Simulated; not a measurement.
Computed with an electronic-structure code, DFT PBE, scalar-relativistic, plane waves, PAW. Settings: cutoff 420 eV, Γ-centred meshes no coarser than 0.19 Å⁻¹ for metals and 0.3 Å⁻¹ for insulators (2π included), Gaussian smearing.

All energies are static (0 K, no zero-point motion). Only the structures computed here compete, so a lower one can exist. The k mesh leaves about 4 meV/atom of noise in metals. Magnetic atoms first started from parallel or listed moments, and other orders weren't tried. The functional can misorder magnetic and non-magnetic phases.

4 distinct structures were compared, and 2 of them are shown here.

Order these relaxed structures of FeGe by energy, lowest first, with the energy over the lowest of them.
A.

Space group P6/mmm (No. 191). a = 4.959 Å, b = 4.959 Å, c = 4.052 Å, α = 90.00°, β = 90.00°, γ = 120.00°
```csv
atom,site,symmetry,x,y,z
Ge,1a,6/mmm,0.0000,0.0000,0.0000
Ge,2d,-6m2,0.3333,0.6667,0.5000
Fe,3f,mmm,0.5000,0.0000,0.0000
```

B.

Space group Pm-3m (No. 221). a = 2.894 Å, b = 2.894 Å, c = 2.894 Å, α = 90.00°, β = 90.00°, γ = 90.00°
```tsv
atom	site	symmetry	x	y	z
Fe	1b	m-3m	0.5000	0.5000	0.5000
Ge	1a	m-3m	0.0000	0.0000	0.0000
```

A (0 meV/atom), B (140 meV/atom).

Timing: 7 of the runs behind this (PBE cell relaxation) took 12 s to 12 min of wall time each (median 3.1 min), on 1 to 4 threads of various Arm Neoverse and Intel Xeon processors (where recorded). Some hosts were shared, so the times are rough. The program was a development build.
